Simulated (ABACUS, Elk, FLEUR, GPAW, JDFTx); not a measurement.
# Equation of state of Cu under PBEsol

The structure is cubic, space group Fm-3m (No. 225). Conventional cell: a = 3.615 Å, b = 3.615 Å, c = 3.615 Å, α = 90.00°, β = 90.00°, γ = 90.00°. Around Cu (site symmetry m-3m) lie 12 Cu at 2.56 Å.

The cell was scaled at fixed shape and fractions and run with JDFTx, PseudoDojo-SR-PBEsol-0.4.1-standard with smoothed tails, cutoff 1252 eV; PBEsol, k mesh 13 × 13 × 13 on the cell of 1 atom, fermi-dirac occupations of 0.05 eV, no spin polarisation, no spin-orbit coupling. Energies are those that the program minimises, any entropy of the smearing included. For a metal such a mesh isn't converged to the digits shown.

```csv
V (Å³/atom),energy over the lowest row (meV/atom)
11.1018,1.66
11.3380,0.00
11.5742,3.51
11.8104,?
12.0466,23.71
12.2828,39.32
12.5190,58.08
```

Fit the third-order Birch-Murnaghan form, give V0, B0 and B′, and predict the energy left open.

With y = (V0/V)^(2/3), E = E0 + (9 V0 B0/16) [(y - 1)³ B′ + (y - 1)² (6 - 4y)]. Least squares through the rows shown give V0 = 11.2912 Å³/atom, E0 = -0.11 meV, B0 = 172.1 GPa (1 eV/Å³ = 160.218 GPa) and B′ = 5.07, with a largest miss of 0.02 meV. At V = 11.8104 the form with these constants gives 11.60 meV; the run gave 11.62 meV an atom. Other set-ups at this level, from all their volumes (Å³/atom, GPa): ABACUS, PseudoDojo NC SR 0.4.1 PBEsol standard, plane waves: V0 11.295, B0 171.7; Elk, all-electron APW+lo, large basis: V0 11.302, B0 168.7; FLEUR, all-electron, FLAPW: V0 11.303, B0 168.9; GPAW, PAW data sets generated for this functional: V0 11.463, B0 164.1. Measured volume: 11.81 Å³/atom at 298 K (a printed reference work), so the fit lies -4.4 % from it. The runs are for a static lattice.

Wall times, where recorded: PBEsol equation of state in GPAW, 76 s on one thread of Intel Xeon Platinum 8375C (Ice Lake). The hosts were shared with other jobs.
